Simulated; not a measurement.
# How much do the gradients of H4NF depend on the method?

Cell: an entry of the Crystallography Open Database (COD) whose atoms were relaxed with PBE, the cell held.

Space group P6_3mc (No. 186); a = 4.4389, c = 7.1635 Å, γ = 120.00°.

```
site  Wyckoff  site symmetry       x       y       z
  H1       6c            .m.  0.4623  0.5377  0.4214
  H7       2b            3m.  0.3333  0.6667  0.2260
   N       2b            3m.  0.3333  0.6667  0.3728
   F       2b            3m.  0.3333  0.6667  0.9952
```

One atom of each set is listed.

First run. The numbers come from a DFT calculation (PBE, plane waves and PAW, scalar-relativistic, 420 eV cutoff, Γ-centred 5×5×3 k-points, Fermi–Dirac smearing 0.02 eV).

```csv
site,V_zz (10²¹ V/m²),η
H1,2.30,0.00
H7,2.29,0.00
N,-0.028,0.00
F,-0.078,0.00
```

Second run. The same atoms and settings, except that the functional is r2SCAN and the cutoff is 500 eV.

(1) Given the first result, estimate the second.

## Answers

(1) 

```
site    V_zz     η  change of V_zz
  H1    2.21  0.00           -0.09
  H7    2.20  0.00           -0.09
   N  -0.024  0.00            0.00
   F  -0.056  0.00           +0.02
```

The largest change of V_zz is on H1, from 2.30 to 2.21. In per cent, |V_zz| changes by -4 on H (all sites that start above 0.5).

The lattice is static: at room temperature ammonium may turn and average the couplings of its hydrogen. The entry's hydrogen positions were far off; the other atoms hardly move on relaxation.
For the second run: The largest force is 0.4 eV/Å, so the atoms aren't at the calculated equilibrium and relaxing them would move these values.

Of two timed runs behind this (inputs of 12 atoms), the shorter needed 11 s of wall time and the longer 16 s, on one thread of Arm Neoverse V2. Launch command: `dft run input.yaml --threads 1 --pin off --max-ram 2560MiB --backend cpu --events-out ev --progress --plain --runs-dir out`. The hosts were shared, and the program was a development build.
